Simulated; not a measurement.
**SnSeS: the effect of functional**

Crystal: SnSeS.

```
Sn Se S
1.0
     3.83395    0.00000    0.00000
    -1.91698    3.32030    0.00000
     0.00000    0.00000    6.48884
Sn Se S
1 1 1
Cartesian
  0.0000 2.2135 0.0496
  0.0000 0.0000 4.9167
  1.9170 1.1068 1.5226
```

The cell comes from a database or a generator and needn't be the stable form of this composition.

The cell isn't the ideal one: volume scaled by 1.06.

Alike in all runs:

- Program: an electronic-structure code
- Task: single point
- Potentials or basis: built-in PAW
- k mesh: 8 × 8 × 4
- Occupations: fermi-dirac, width 0.05 eV
- Spin: no spin polarisation

One run gave: gap on the mesh 0.75 eV; pressure -5.4 GPa; largest force 0.58 eV/Å. Which functional did it use?
A. r2SCAN
B. PBEsol
C. LDA

C.

```tsv
functional	cutoff	gap on the mesh (eV)	pressure (GPa)	largest force (eV/Å)
LDA	420 eV (not typed: the program's choice for these potentials)	0.75	-5.4	0.58
PBEsol	420 eV (not typed: the program's choice for these potentials)	0.83	-4.0	0.47
r2SCAN	500 eV (not typed: the program's choice for these potentials)	1.17	-3.6	0.54
```

Caveats: spin-orbit coupling is left out, which moves the levels of the heavy elements; the PAW data sets come from PBE, with cores solved anew for the run's functional, which leaves a small shift of forces and pressure; this functional lacks dispersion, which binds the layers, so the pressure and a relaxed spacing across them are unreliable (some runs).

A k mesh can miss the band edges.

Wall time of the runs with 3 atoms in the input: LDA single point, 3.5 s; PBEsol single point, 5 s; r2SCAN single point, 7.9 s. They ran on one thread of Intel Xeon at 2.3 GHz. Launch command: `dft run input.yaml --threads 1 --pin off --max-ram 3584MiB --backend cpu --events-out ev --progress --plain --runs-dir out`. Each time covers all that its run computed. The hosts were shared, so the times are rough. The program was a development build.
